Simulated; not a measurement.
## Pressure against volume: Ce

```cif
data_structure
_symmetry_space_group_name_H-M 'Fm-3m'
_symmetry_Int_Tables_number 225
_cell_length_a 4.6724
_cell_length_b 4.6724
_cell_length_c 4.6724
_cell_angle_alpha 90.000
_cell_angle_beta 90.000
_cell_angle_gamma 90.000
_cell_volume 102.01
loop_
_atom_site_label
_atom_site_type_symbol
_atom_site_symmetry_multiplicity
_atom_site_Wyckoff_symbol
_atom_site_fract_x
_atom_site_fract_y
_atom_site_fract_z
_atom_site_occupancy
Ce1 Ce 4 a 0.00000 0.00000 0.00000 1
```

The runs use the primitive cell with vectors (0.000, 2.336, 2.336), (2.336, 0.000, 2.336), (2.336, 2.336, 0.000) Å, to which the k mesh refers.

The cell is the one relaxed in the Materials Project (mp-28), not relaxed further here; entries there can be hypothetical.

Where the f shell is localised, expect the real compound to differ from this run without U.

No spin–orbit coupling, which matters for the heavy atoms here.

Methods: DFT, r2SCAN, all-electron LAPW, scalar-relativistic; DFT, r2SCAN, PAW with the program's default frozen-core files, scalar-relativistic.

For LAPW: a Γ-centred 15×15×15 k mesh, Fermi–Dirac smearing of 0.08 eV, basis error target 0.25 meV/atom, no spin polarisation. PAW takes a cutoff of 500 eV at this cell (files made with PBE, cores remade for this functional). The runs share mesh, smearing and spin set-up. Plane-wave (PAW) pressures include the program's estimate of the Pulay term.

The cell above is scaled evenly, with fractional coordinates and shape held.

```csv
V/V(cell),V (Å³/atom),"P, LAPW (GPa)","P, PAW (GPa)","free energy over the lowest listed, PAW (meV/atom)"
0.9600,24.482,1.72,1.71,4.8
0.9800,24.992,0.74,0.73,0.9
1.0000,25.502,-0.13,-0.13,0.0
1.0200,26.012,-0.90,-0.90,1.7
1.0400,26.522,-1.59,-1.59,5.6
```

**Question.** What do Birch–Murnaghan fits to the pressures give?

**Answer.** LAPW: V0 = 25.42 Å³/atom, B0 = 42 GPa, B0′ = 4.8; PAW: V0 = 25.42 Å³/atom, B0 = 41 GPa, B0′ = 4.8.

PAW's V0 lies -0.02 % from the all-electron value and its B0 -0.6 %. Symmetry fixes shape and coordinates here, so this is the relaxed modulus.

Run times: 10 timed runs behind this took 23 to 41 s of wall time each (median 30 s), on one thread (processor not recorded). The program was a development build.
